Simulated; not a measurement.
Input and command of a calculation (plane waves; scalar-relativistic PAW potentials unless the input names others):

```yaml
crystal:
  lattice:
    - [-3.8716093255, 3.8716093255, 0.0]
    - [-3.8716093255, 0.0, 3.8716093255]
    - [0.0, 3.8716093255, 3.8716093255]
  atoms:
    - { symbol: Ir, position: [0.0, 0.0, 0.0] }
    - { symbol: Ir, position: [0.5, 0.0, 0.0] }
    - { symbol: Ir, position: [0.0, 0.5, 0.0] }
    - { symbol: Ir, position: [0.0, 0.0, 0.5] }
    - { symbol: Ir, position: [0.5, 0.5, 0.0] }
    - { symbol: Ir, position: [0.5, 0.0, 0.5] }
    - { symbol: Ir, position: [0.0, 0.5, 0.5] }
    - { symbol: Ir, position: [0.5, 0.5, 0.5] }
basis:
  ecutwfc: "400 K"
kpoints:
  mp_grid: { grid: [8, 8, 8] }
hamiltonian:
  xc: pbe
scf:
  occupations: { method: gaussian, width: 0.1 }
  max_iter: 100
output:
  forces: true
  eigenvalues: true
  stress: true
```

```bash
dft run input.yaml --threads 1 --pin off --max-ram 2560MiB --backend cpu --events-out ev --progress --plain --runs-dir out
```

Task: Will this input run?

Result: The program refuses it, because of a cutoff in the wrong unit (basis.ecutwfc: 420 → "400 K"). With the sound run's settings it is accepted.

Abridged log:
```
Error: inconsistent input (basis.ecutwfc, kpoints): the smallest per-k basis holds n_pw = 0 plane waves (k-point 1, counted from 0 among those solved) but the deck needs at least 69 band(s) per channel, and no run solves more bands than the smallest per-k basis has plane waves; raise basis.ecutwfc until the smallest per-k basis, which caps the automatic band count, holds at least 69 plane waves
```